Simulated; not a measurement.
The calculation used DFT r2SCAN, scalar-relativistic, plane waves, PAW.

Cutoff 500 eV; k points 6×6×4 on the computed 6-atom cell (Γ-centred); Gaussian smearing, width 0.02 eV; no spin polarisation.

Structure with the computed forces (eV/Å) in the last three columns:

```xyz
6
Lattice="4.7050 0.0000 0.0000 0.0000 4.7050 0.0000 0.0000 0.0000 8.0492" Properties=species:S:1:pos:R:3:forces:R:3 pbc="T T T" pressure_GPa=-0.71
Ba    2.3525    0.0000    1.3716    0.0000    0.0000   -0.1550
Ba    0.0000    2.3525    6.6776    0.0000    0.0000    0.1550
I     2.3525    0.0000    5.2497    0.0000    0.0000    0.0580
I     0.0000    2.3525    2.7995    0.0000    0.0000   -0.0580
F     0.0000    0.0000    0.0000    0.0000    0.0000    0.0000
F     2.3525    2.3525    0.0000    0.0000    0.0000    0.0000
```

Stress tensor (GPa, compression positive):

```
-0.79  0.00  0.00
 0.00 -0.79  0.00
 0.00  0.00 -0.55
```

Time and hardware: the r2SCAN single point behind this (6 atoms in its input) needed 23 s on one thread (processor not recorded). The program was a development build.
